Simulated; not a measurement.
The elements of this relaxed crystal are hidden behind letters.

```
lattice vectors (Å)
   1.6773    0.9684    8.3752
  -1.6773    0.9684    8.3752
   0.0000   -1.9368    8.3752
fractional positions
X 0.1299 0.1299 0.1299
X 0.8701 0.8701 0.8701
X 0.2935 0.2935 0.2935
X 0.7065 0.7065 0.7065
Z 0.2168 0.2168 0.2168
Z 0.7832 0.7832 0.7832
Z 0.0000 0.0000 0.0000
```

Method: DFT PBE, scalar-relativistic, plane waves, PAW. Settings of the last relaxation (7-atom cell): 420 eV, 12×12×12 k points, Gaussian smearing of 0.02 eV, no spin polarisation.

| Item | Value |
| --- | --- |
| Space group | R-3m (No. 166) |
| Conventional cell | a = 3.355 Å, c = 25.126 Å |
| Volume per atom | 11.66 Å³ |
| Density | 2.93 g/cm³ |
| Energy over the elements | −0.089 eV/atom |
| Gap on the 12×12×12 mesh of the 7-atom cell | 1.33 eV |

Energies are uncorrected and count from the elements' standard states at the same level.

Question: X is a p-block element of period 3 and Z is a p-block element of period 2. Which elements are they?

Answer: X = Al, Z = C, so the formula is Al4C3. Density times volume gives a mean mass of 2.93 × 11.66/1.6605 = 20.6 u per atom, and this set has 20.6 u. Among the elements that the hints allow, noble gases aside, only these give it. Al on its first site is surrounded by 3 C at 1.97 Å and 1 C at 2.18 Å; Al on its second site is surrounded by 1 C at 1.93 Å and 3 C at 2.18 Å; around C on a site of symmetry 3m lie 4 Al at 1.93–1.97 Å and 1 Al at 2.18 Å; 1 more site not described.

Kohn–Sham gaps at this level usually fall short of measured ones. Symmetry constrained the relaxation, so the result can be a saddle point.

Wall times with 7 atoms in the input, where recorded: PBE single point, 8.4 s; PBE cell relaxation (2 runs), 37 s to 2.3 min each. They ran on one thread of AMD EPYC (Zen 3). Launch command: `dft run input.yaml --threads 1 --pin off --max-ram 2560MiB --backend cpu --events-out ev --progress --plain --runs-dir out`. Each time covers all that its run computed. The hosts were shared, so the times are rough. The program was a development build.
